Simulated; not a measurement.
**Understanding RbLuS2 (NaFeO2-type structure) from first principles**

**What was measured.** A measured cell of trigonal RbLuS2 (space group R-3m) at 293 K, from the Crystallography Open Database (1996), has a, c = 3.991, 22.838 Å and 26.25 Å³/atom.

The computed numbers are results of PBE, scalar-relativistic (no spin polarisation) in a plane-wave PAW code at 420 eV, 10×10×10 k-mesh, Gaussian smearing of 0.05 eV; PAW files: the program's generated set soft_2.

The start was a prototype's sites filled with these elements; the Crystallography Open Database holds the compound in this structure.

The relaxed structure (symmetry read at 0.01 Å). It takes space group R-3m (No. 166, trigonal). The conventional cell has a = 4.001 Å, b = 4.001 Å, c = 22.987 Å, α = 90.00°, β = 90.00°, γ = 120.00°. Rb (site symmetry -3m) has 6 S at 3.32 Å as nearest neighbours. Lu (site symmetry -3m) is surrounded by 6 S at 2.73 Å. S (site symmetry 3m) has 3 Lu at 2.73 Å as nearest neighbours. (Shells end 15 % past the nearest neighbour.)

Problem. Should it be a metal or an insulator?

Solution. Formal charges Rb⁺, Lu³⁺, S²⁻ balance and leave closed shells on every ion, so a band insulator is expected, and the gap is 2.33 eV.

Problem. What kind of gap is it?

Solution. It is indirect: 2.33 eV, against 3.10 eV for the smallest direct gap. Within 0.6 eV of the edges the projected states are 93 % S 3p at the top of the valence band and 79 % Lu 5d at the bottom of the conduction band. Crossing the gap moves an electron from the anion's filled p shell to the metal's empty orbitals, as in polar semiconductors.

Problem. What fixes the bond lengths?

Solution. Shannon's ionic radii give a check on the bond lengths: Rb⁺ with 6 neighbours 1.52 Å + S²⁻ 1.84 Å = 3.36 Å against a computed mean of 3.32 Å; Lu³⁺ with 6 neighbours 0.86 Å + S²⁻ 1.84 Å = 2.70 Å against a computed mean of 2.73 Å. Sums and bonds agree within 3 %, so ion sizes set the bond lengths.

Problem. How ionic is it?

Solution. Bader charges against formal ones: Rb +0.78 (+1), Lu +1.93 (+3), S −1.36 (−2). The cations give up 68 % of the formal charge; Bader charges stay under formal ones because the anions' density reaches into the cations' basins.

Problem. How stiff is it, in energy terms?

Solution. B0·V0 = 44.0 GPa × 26.57 Å³ = 7.30 eV/atom sets the scale: near the minimum ΔE ≈ ½ B0 V0 x², with x = V/V0 − 1, and a pressure of 0.4 GPa squeezes the volume by about 1 %. At the ends of the curve: x = −5.5 % predicts 11.1 meV/atom and the run gives 12.4; x = +10.0 % predicts 36.3 meV/atom and the run gives 30.5. The curve is steeper than the parabola on the compressed side and flatter on the expanded side: the bulk modulus rises with pressure.

All results together:

- Volume: 26.56 Å³/atom
- Band gap: 2.33 eV
- Smallest direct gap: 3.10 eV
- Bader charges: Rb 0.78; Lu 1.93; S -1.36 e
- f electrons (orthogonalised atomic orbitals): Lu 13.99
- Formation energy from the elements (0 K, uncorrected): -1.82 eV/atom
- Bulk modulus (Birch–Murnaghan): 44 GPa
- Pressure derivative B0′: 4.5

**Against experiment.** PBE gives 4.001, 22.987 Å and 26.56 Å³/atom, +1.2 % in volume (+0.4 % in length) from the database's cell. PBE usually overestimates volumes by a few per cent. The static lattice also lacks zero-point motion and thermal expansion, roughly 1.0 to 2.6 % in volume at 293 K by Grüneisen's rule, γ·3k_BT/(B0·V0) with γ of 1 to 2.5, so its own overestimate is larger than the figure.

Semilocal functionals underestimate band gaps, commonly by a third or more. Scalar-relativistic only: spin–orbit splittings of the heavy atoms' levels are missing.

Wall-clock times with 4 atoms in the input, where recorded: PBE fixed-volume relaxation (7 runs), 31 to 40 s each; PBE single point, 48 s. They ran on 2 threads of Intel Xeon Platinum 8375C (Ice Lake). Launch command: `dft run input.yaml --threads 2 --pin off --max-ram 2662MiB --backend cpu --events-out ev --progress --plain --runs-dir out`. The times give a sense of scale, and aren't a controlled comparison. The hosts were shared, and the program was a development build.
